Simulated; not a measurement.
# PtS (P4_2/mmc): reference runs

How does PtS come out in PBE? The cell is run as given and disturbed.

Everything below comes from runs of the program. Logs are shortened: lines on timing, memory, paths and dates and some standing lists are left out, and cuts for length are marked.

### Step 1. The structure

Symmetry: P4_2/mmc, No. 131, tetragonal system. The conventional cell has a = 3.494 Å, b = 3.494 Å, c = 6.116 Å, α = 90.00°, β = 90.00°, γ = 90.00°. Around Pt (site symmetry mmm) lie 4 S at 2.32 Å. Around S (site symmetry -4m2) lie 4 Pt at 2.32 Å.

The cell comes from a database or a generator and needn't be the stable form of this composition.

### Step 2. Single point, PBE

Contents of input.yaml:

```yaml
crystal:
  lattice:
    - [3.49446173, 0.0, 0.0]
    - [0.0, 3.49446173, 0.0]
    - [0.0, 0.0, 6.11629389]
  atoms:
    - { symbol: Pt, position: [0.0, 0.5, 0.0] }
    - { symbol: Pt, position: [0.5, 0.0, 0.5] }
    - { symbol: S, position: [0.0, 0.0, 0.25] }
    - { symbol: S, position: [0.0, 0.0, 0.75] }
kpoints:
  mp_grid: { grid: [8, 8, 5] }
scf:
  occupations: { method: fermi_dirac, width: 0.05 }
hamiltonian:
  xc: pbe
  pseudopotentials: { kind: all_electron, lapw: { basis_error: 0.001 } }
output:
  forces: true
  stress: true
  eigenvalues: true
  populations: true
```

Potentials or basis: all-electron LAPW, scalar-relativistic.

The run is started by

```
> dft run input.yaml --threads 2 --pin off --max-ram 6144MiB --backend cpu --events-out ev --progress --plain --runs-dir out
```

Standard output:

```text
Warning: RAYON_NUM_THREADS=2 ignored (pool sized by the plan → 2); use --threads N
Pt: projections on atomic orbitals take those of the free atom 1s2 2s2 2p6 3s2 3p6 3d10 4s2 4p6 4d10 4f14 5s2 5p6 5d9 6s1, of charge +0.00 (hamiltonian.pseudopotentials.projection_atoms)
S: projections on atomic orbitals take those of the free atom 1s2 2s2 2p6 3s2 3p4, of charge +0.00 (hamiltonian.pseudopotentials.projection_atoms)
LAPW: plane waves up to 8.959 Å⁻¹, error target 1.0e-3 eV per atom; small_component_spin mean_spin; S in spheres of 1.006 Å, 14 of its electrons in bands, Dirac shells []; Pt in spheres of 1.316 Å, 42 of its electrons in bands, Dirac shells [] (how accurate: hamiltonian.pseudopotentials.lapw.basis_error, Limitations)
Engine: dft, aarch64-unknown-linux-gnu
Pseudopotentials: kind: all_electron
Pseudopotential: Pt, LAPW, valence charge 42, lapw/all_electron/scalar/gaussian/Pt, Koelling and Harmon's equation, gaussian nucleus
Pseudopotential: S, LAPW, valence charge 14, lapw/all_electron/scalar/gaussian/S, Koelling and Harmon's equation, gaussian nucleus
Functional definition: PBE
  parameter kappa = 0.804
  parameter beta = 0.06672455060314922
  exchange = pbe_x(kappa = kappa, mu = beta*pi^2/3)
  correlation = pbe_c(beta = beta)
Crystal: 4 atoms, lattice volume = 74.688 Å³
Basis set: ecut = 305.7940020097704 eV, 861 PW (Γ), exchange–correlation at level 2
Bands: 68, of which v1, the nominal top of the filled ones, is band 56 counted from 1 (55 counted from 0)
Symmetry: 16 space group operations
Space group: P42/mmc (ITA 131), of the structure as read, at distance tolerance 4.2e-5 Å
k-points: 45 of 320
Non-local potential: Pt, projectors of the file, none
Non-local potential: S, projectors of the file, none
Initial density: superposition of atomic densities (chi_scale 0.1, normalization cell, long waves kept (reshape's long-wave potential 0.00 eV rms))
Initial wavefunctions: plane waves of lowest kinetic energy (no species holds an atomic orbital)
Functional: x = pbe(κ = 0.804, μ = 0.2195149727645171), c = pbe(β = 0.06672455060314922)
[... 21 lines left out ...]
Fermi energy:    15.193342 eV
--- Per-component energies (eV) ---
  E_band       = -10070.429271
  E_kinetic    = 1159602.690141
  E_xc         = -20784.823001
  E_electrostatic = -2162459.597789  (all electrons and nuclei)
  E_smearing   = -0.000108  (= −TS)
  E_closure    = 0.000000  (closes the sum)
  E_atoms      = -1023619.600545  (free atoms, spherical and without spin; not in F)
  Σ components = -1023641.730757   (vs F -1023641.730757, Δ=0.00e0)
  Basis errors (estimates in eV, not in F): energy 4.7e-4 per atom: plane waves 4.2e-4 (2.5e-4 summed), levels above the bands 6.5e-99, relativity 7.4e-8, radial functions 4.5e-5, core shells 5.2e-7; eigenvalues (radial functions only) 1.6e-6; not estimated: angular momenta, meshes, grids; target (lapw.basis_error) 1.0e-3; muffin-tin radii S 1.006 Å, Pt 1.316 Å
--- Forces (eV/Å), atoms counted from 1 ---
  atom   1  Pt    -0.00000000     0.00000000     0.00000000
  atom   2  Pt    -0.00000000    -0.00000000     0.00000000
  atom   3  S      0.00000000     0.00000000     0.00000000
  atom   4  S      0.00000000     0.00000000     0.00000000
  max |Σ_I F_I| component: 1.04e-17 eV/Å
--- Stress (GPa, compression-positive) ---
        2.703165       0.000000       0.000000
        0.000000       2.703165       0.000000
        0.000000       0.000000       2.484237
  P = ⅓ Tr σ = 2.6302 GPa (26.302 kbar)
--- Band table (eV; the first three rows and the last of 45) ---
  k-point 0: bands = ["-288.1611", "-288.1611", "-288.0117", "-288.0117", "-287.9237", "-287.9237", "-287.8981", "-287.8981", "-287.8880", "-287.8880", "-191.7013", "-191.7013", "-136.5091", "-136.5091", "-136.4783", "-136.4783", "-136.4783", "-136.4783", "-83.1989", "-83.1987", "-51.8765", "-51.8764", "-51.8743", "-51.8743", "-51.7497", "-51.7497", "-51.6487", "-51.6487", "-51.6328", "-51.6328", "-51.6059", "-51.6059", "-51.6025", "-51.6025", "-37.7335", "-37.7335", "-37.6530", "-37.6432", "-36.9270", "-36.9270", "-0.4683", "1.6786", "6.1400", "8.6961", "8.6961", "10.6949", "11.6117", "12.0332", "12.2002", "12.2002", "12.7678", "12.7678", "12.8049", "13.0423", "13.1099", "13.4622", "18.3502", "18.3502", "18.5513", "20.1709", "21.9280", "22.0375", "22.5051", "22.5051", "25.0320", "25.7658", "27.4089", "28.3338"]
  k-point 1: bands = ["-288.1611", "-288.1611", "-288.0117", "-288.0117", "-287.9237", "-287.9237", "-287.8981", "-287.8981", "-287.8880", "-287.8880", "-191.7013", "-191.7013", "-136.5091", "-136.5091", "-136.4784", "-136.4784", "-136.4783", "-136.4783", "-83.1988", "-83.1987", "-51.8765", "-51.8764", "-51.8743", "-51.8743", "-51.7497", "-51.7497", "-51.6487", "-51.6487", "-51.6328", "-51.6328", "-51.6059", "-51.6059", "-51.6025", "-51.6025", "-37.7335", "-37.7335", "-37.6520", "-37.6442", "-36.9270", "-36.9270", "-0.3287", "1.3477", "6.6740", "8.7176", "8.7176", "10.3791", "11.6956", "11.7291", "11.7291", "11.9282", "12.8327", "12.9203", "13.0793", "13.2030", "13.4590", "13.4590", "17.7176", "17.7176", "19.0959", "20.3944", "21.8403", "21.8685", "23.2816", "23.2816", "25.0942", "25.7977", "27.5721", "28.0945"]
  k-point 2: bands = ["-288.1611", "-288.1611", "-288.0117", "-288.0117", "-287.9237", "-287.9237", "-287.8981", "-287.8981", "-287.8880", "-287.8880", "-191.7013", "-191.7013", "-136.5091", "-136.5091", "-136.4784", "-136.4784", "-136.4784", "-136.4784", "-83.1988", "-83.1988", "-51.8764", "-51.8764", "-51.8743", "-51.8743", "-51.7497", "-51.7497", "-51.6487", "-51.6487", "-51.6328", "-51.6328", "-51.6059", "-51.6059", "-51.6025", "-51.6025", "-37.7335", "-37.7335", "-37.6496", "-37.6466", "-36.9270", "-36.9270", "0.0752", "0.6863", "7.9084", "8.7545", "8.7545", "9.3181", "11.3578", "11.3578", "11.8758", "11.9131", "12.7113", "12.8067", "12.9068", "13.0009", "14.3813", "14.3813", "16.6645", "16.6645", "20.1545", "20.7604", "21.4625", "21.5949", "24.7651", "24.7651", "25.3153", "25.6532", "27.0880", "27.0880"]
  k-point 44: bands = ["-288.1611", "-288.1611", "-288.0117", "-288.0117", "-287.9237", "-287.9237", "-287.8981", "-287.8981", "-287.8880", "-287.8880", "-191.7013", "-191.7013", "-136.5091", "-136.5091", "-136.4784", "-136.4784", "-136.4784", "-136.4784", "-83.1983", "-83.1983", "-51.8764", "-51.8764", "-51.8743", "-51.8743", "-51.7497", "-51.7497", "-51.6487", "-51.6487", "-51.6328", "-51.6328", "-51.6059", "-51.6059", "-51.6026", "-51.6026", "-37.7543", "-37.7527", "-37.6446", "-37.6446", "-36.9394", "-36.9386", "1.2976", "1.3497", "8.4124", "8.4124", "9.1083", "9.3297", "9.5039", "9.5039", "11.8859", "12.3197", "12.5753", "12.5753", "13.6765", "13.6765", "14.7324", "14.7324", "16.1862", "17.1464", "17.6890", "18.9348", "20.8307", "20.8307", "23.8554", "23.8554", "25.2792", "26.4062", "27.6233", "27.8299"]
--- Löwdin populations: 4 sites ---
  site symbol       q [e]
     0     Pt     77.7001
     1     Pt     77.7001
     2      S     16.1336
     3      S     16.1336
  spilling = 0.001770 (of n_electrons = 188.000000)
```

Run time: 32 s. Hardware: 2 threads of Arm Neoverse V2, shared host; peak memory 0.69 GiB.

Results:

- Free energy: -1023641.7308 eV
- Pressure: 2.6 GPa
- Band gap on the k mesh: 0.49 eV, direct

Stress tensor (GPa, compression positive):
```
2.70 0.00 0.00
0.00 2.70 0.00
0.00 0.00 2.48
```

Caveat: spin-orbit coupling is left out, which moves the levels of the heavy elements; an odd mesh through Γ misses points on the zone boundary, where band edges often lie.

### Step 3. Equation of state, PBE

Potentials or basis: all-electron LAPW, scalar-relativistic.

This step only gathers the single runs of the series.

Results:

```
Equilibrium volume                        : 19.01 Å³/atom
Bulk modulus at fixed shape and positions : 140 GPa
Pressure derivative of the bulk modulus   : 5.1
```

Energy against volume, from the lowest point:
| volume (Å³/atom) | energy (meV/atom) |
| --- | --- |
| 17.552 | 57.31 |
| 17.925 | 30.39 |
| 18.298 | 12.52 |
| 18.672 | 2.69 |
| 19.045 | 0.00 |
| 19.419 | 3.64 |
| 19.792 | 12.89 |

Caveat: the cell was scaled at fixed shape and fractional positions, which overstates the stiffness of a crystal with free parameters, most of all of layers and chains.

### Step 4. Single point, PBE (atoms moved at random, drawn with an rms of 0.05 Å)

Edit input.yaml of step 2 so:

```diff
@@ -6,6 +6,6 @@
   atoms:
-    - { symbol: Pt, position: [0.0, 0.5, 0.0] }
-    - { symbol: Pt, position: [0.5, 0.0, 0.5] }
-    - { symbol: S, position: [0.0, 0.0, 0.25] }
-    - { symbol: S, position: [0.0, 0.0, 0.75] }
+    - { symbol: Pt, position: [0.03214, 0.514937, 0.003486] }
+    - { symbol: Pt, position: [0.494337, 0.00818, 0.500578] }
+    - { symbol: S, position: [0.001162, -0.016268, 0.252555] }
+    - { symbol: S, position: [-0.018884, -0.004422, 0.75215] }
 kpoints:
```

The run is started by

```
> dft run input.yaml --threads 2 --pin off --max-ram 6144MiB --backend cpu --events-out ev --progress --plain --runs-dir out
```

Wall time 4.8 min (2 threads of Arm Neoverse V2, shared host); peak memory 1.6 GiB.

The run converged. Its results:

- Free energy: -1023641.5280 eV
- Pressure: 3.1 GPa
- Largest force: 2.122 eV/Å
- Band gap on the k mesh: 0.47 eV, direct

Forces in eV/Å, atoms in the order of the input:
```
Pt  -1.004 -1.850 -0.270
Pt  -0.573 -0.679  0.166
S    0.380  1.520  0.092
S    1.197  1.010  0.012
```

Stress tensor (GPa, compression positive):
```
 2.68 -0.46  2.30
-0.46  3.25  1.49
 2.30  1.49  3.47
```

Levels at points of the mesh, in eV from the valence-band top:
```tsv
k point	band 60	band 61	band 62	band 63	band 64	band 65
(0.00, 0.00, 0.00)	-1.81	-1.70	-1.24	3.26	3.33	3.64
(0.00, -0.50, 0.00)	-0.81	-0.45	-0.30	1.41	2.38	3.14
(-0.50, 0.00, 0.00)	-0.92	-0.48	-0.15	1.43	2.26	3.17
(-0.50, -0.50, 0.00)	-1.81	-0.06	0.00	0.47	1.39	4.25
```

Caveat: spin-orbit coupling is left out, which moves the levels of the heavy elements; an odd mesh through Γ misses points on the zone boundary, where band edges often lie.

### Step 5. Summary

```tsv
task	cell	cutoff (eV)	gap on the mesh (eV)	pressure (GPa)
single point	as given	306	0.49	2.6
equation of state	as given	-	-	-
single point	atoms moved at random, drawn with an rms of 0.05 Å	336	0.47	3.1
```

Alike in all rows: level PBE; potentials or basis all-electron LAPW, scalar-relativistic; no spin polarisation; k mesh 8 × 8 × 5; smearing fermi-dirac 0.05 eV; basis error allowed 0.001 eV/atom.

Caveats: spin-orbit coupling is left out, which moves the levels of the heavy elements (some runs); an odd mesh through Γ misses points on the zone boundary, where band edges often lie (some runs); the cell was scaled at fixed shape and fractional positions, which overstates the stiffness of a crystal with free parameters, most of all of layers and chains (some runs).

Compare energies only between runs with the same functional and basis.
